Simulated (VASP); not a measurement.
Wanted: the native input for a VASP 6.6.1 run.

| Item | Value |
| --- | --- |
| Task | electric field gradients |
| Functional | PBE |
| Potentials or basis | VASP PAW PBE potentials, release 64 (Nb_sv, P, O) |
| Cutoff | 520 eV |
| k mesh | 4 × 4 × 6 |
| Occupations | fermi-dirac, width 0.02 eV |
| Spin | no spin polarisation |
| Dipole correction | no |
| Further INCAR settings | ALGO = Fast; EDIFF = 1e-08; NBANDS = 61 |

The structure of NbPO5 lies in POSCAR:

```
NbPO5
1.0
    6.3898000000      0.0000000000      0.0000000000
    0.0000000000      6.3898000000      0.0000000000
    0.0000000000      0.0000000000      4.1055000000
Nb P O
2 2 10
Direct
    0.5000000000      0.0000000000      0.7824000000
    0.0000000000      0.5000000000      0.2176000000
    0.5000000000      0.5000000000      0.5000000000
    0.0000000000      0.0000000000      0.5000000000
    0.5000000000      0.0000000000      0.2077000000
    0.0000000000      0.5000000000      0.7923000000
    0.0231000000      0.1946000000      0.2861000000
    0.3054000000      0.5231000000      0.2861000000
    0.9769000000      0.8054000000      0.2861000000
    0.6946000000      0.4769000000      0.2861000000
    0.4769000000      0.3054000000      0.7139000000
    0.1946000000      0.9769000000      0.7139000000
    0.5231000000      0.6946000000      0.7139000000
    0.8054000000      0.0231000000      0.7139000000
```

One way to write it, as run:

INCAR

```
PREC     = Accurate       # precision mode
ENCUT    = 520            # plane-wave cutoff, eV
EDIFF    = 1E-8           # SCF threshold, eV
ISMEAR   = -1             # smearing method
SIGMA    = 0.02           # smearing width, eV
LREAL    = False          # projectors in reciprocal space
LASPH    = True           # aspherical terms in the spheres
NELM     = 100            # most SCF steps
ALGO     = Fast           # electronic algorithm
ISIF     = 2              # what is computed and relaxed
LWAVE    = False          # write WAVECAR
LCHARG   = False          # write CHGCAR
GGA      = PE             # functional
LEFG     = True         
NBANDS   = 61             # bands
```

KPOINTS

```
Automatic mesh
0
Gamma
  4 4 6
```

Potentials or basis: VASP PAW PBE potentials, release 64 (Nb_sv, P, O).

The run is started by

```sh
$ cat potpaw_PBE.64/Nb_sv/POTCAR potpaw_PBE.64/P/POTCAR potpaw_PBE.64/O/POTCAR > POTCAR
$ mpirun -np 1 vasp_std > vasp.out
```

Results of the run:

| Quantity | Value |
| --- | --- |
| Pressure | 6.8 GPa |
| Largest force | 0.753 eV/Å |
| Band gap on the k mesh | 3.49 eV, indirect (least direct gap 3.70 eV) |

Run time: 12 min on 1 thread of Intel(R) Xeon(R) Platinum 8259CL CPU @ 2.50GHz (Skylake/Cascade Lake) (shared host), peak memory 0.37 GiB.
